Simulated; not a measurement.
# TeRh: properties at the relaxed cell

An exercise on one series of results from a longer session: the logs are not shown, and one member is left open.

Method: DFT PBE, scalar-relativistic, plane waves, PAW.

1 further run of the same task is left out (set aside as unsound or not needed).

**The system as given**

The structure is hexagonal, space group P6_3/mmc (No. 194). The conventional cell has a = 4.062 Å, b = 4.062 Å, c = 5.696 Å, α = 90.00°, β = 90.00°, γ = 120.00°. Te (site symmetry -6m2) has 6 Rh at 2.74 Å as nearest neighbours. Rh (site symmetry -3m) has 6 Te at 2.74 Å and 2 Rh at 2.85 Å as nearest neighbours.

Coordinates:

```cif
data_structure
_symmetry_space_group_name_H-M 'P6_3/mmc'
_symmetry_Int_Tables_number 194
_cell_length_a 4.0621
_cell_length_b 4.0621
_cell_length_c 5.6961
_cell_angle_alpha 90.000
_cell_angle_beta 90.000
_cell_angle_gamma 120.000
_cell_volume 81.40
loop_
_atom_site_label
_atom_site_type_symbol
_atom_site_symmetry_multiplicity
_atom_site_Wyckoff_symbol
_atom_site_fract_x
_atom_site_fract_y
_atom_site_fract_z
_atom_site_occupancy
Te1 Te 2 c 0.33333 0.66667 0.25000 1
Rh1 Rh 2 a 0.00000 0.00000 0.00000 1
```

This cell was relaxed beforehand with the same method: volume 20.35 Å³/atom, gap on the mesh none (metal).

The first run:

File input.yaml:

```yaml
crystal:
  lattice:
    - [4.0620973488, 0.0, 0.0]
    - [-2.0310486744, 3.5178794967, 0.0]
    - [0.0, 0.0, 5.6961396316]
  atoms:
    - { symbol: Te, position: [0.3333333333, 0.6666666667, 0.25] }
    - { symbol: Te, position: [0.6666666667, 0.3333333333, 0.75] }
    - { symbol: Rh, position: [0.0, 0.0, 0.0] }
    - { symbol: Rh, position: [0.0, 0.0, 0.5] }
basis:
  ecutwfc: 420
kpoints:
  mp_grid: { grid: [12, 12, 8] }
  band_path:
    path:
      - [[0.0, 0.0, 0.0], [0.5, 0.0, 0.0], [0.33333333, 0.33333333, 0.0], [0.0, 0.0, 0.0], [0.0, 0.0, 0.5], [0.5, 0.0, 0.5], [0.33333333, 0.33333333, 0.5], [0.0, 0.0, 0.5]]
      - [[0.5, 0.0, 0.5], [0.5, 0.0, 0.0]]
      - [[0.33333333, 0.33333333, 0.5], [0.33333333, 0.33333333, 0.0]]
    npoints: 14
hamiltonian:
  xc: pbe
scf:
  occupations: { method: gaussian, width: 0.1 }
  n_extra_bands: 10
output:
  forces: true
  stress: true
  eigenvalues: true
  populations: true
  dos: { projected: true, de: 0.02, nscf_kmesh: { grid: [18, 18, 12] } }
  bader: true
  write_density: true
  write_potential: true
  elf: true
  volumetric_format: npy
```

Run with:

```bash
> dft run input.yaml --threads 1 --pin off --max-ram 2560MiB --backend cpu --events-out ev --progress --plain --runs-dir out
```

Among the steps run: Electronic structure at the relaxed geometry; The cell as listed, for comparison; The cell scaled to 0.97 of its volume; The cell scaled to 1.03 of its volume; The cell scaled to 0.94 of its volume; The cell scaled to 1.06 of its volume; Point at V/V0 = 0.91; The cell scaled to 1.10 of its volume; Volume × 0.88.

One of the session's tables, all rows but one given; the rest of the session is left out.

It belongs to the step «Fit of the equation of state». 

```
volume (Å³/atom)  energy above the lowest point (meV/atom)  pressure (GPa)
          17.907                                     146.8           22.01
          18.518                                      77.0           14.91
          19.128                                      32.0            9.01
          19.739                                       7.4            4.08
          20.349                                       0.0           -0.01
          20.960                                       6.9           -3.42
          21.570                                         ?               ?
          22.384                                      65.5           -9.28
```

Q: Estimate the row for volume (Å³/atom) = 21.570 from the others.

Worked estimate for «energy above the lowest point (meV/atom)». A straight line through the neighbours (20.960, 6.9) and (22.384, 65.5) gives 6.9 + (65.5 − 6.9) × (21.570 − 20.960) / (22.384 − 20.960) = 32.0; a parabola fitted to 3 rows on both sides gives 24.7.

**Answer.** energy above the lowest point (meV/atom): 25.6; pressure (GPa): -6.24. In «energy above the lowest point (meV/atom)» the line misses by +6.4 and the parabola by -0.9.

Wall time of the runs with 4 atoms in the input, where recorded: PBE fixed-volume relaxation (7 runs), 14 to 27 s each; PBE single point (2 runs), 7.4 to 41 s each; PBE cell relaxation, 35 s. They ran on one thread of Intel Xeon 6975P-C (Granite Rapids). Each time covers all that its run computed. The hosts were shared with other jobs. The program was a development build.
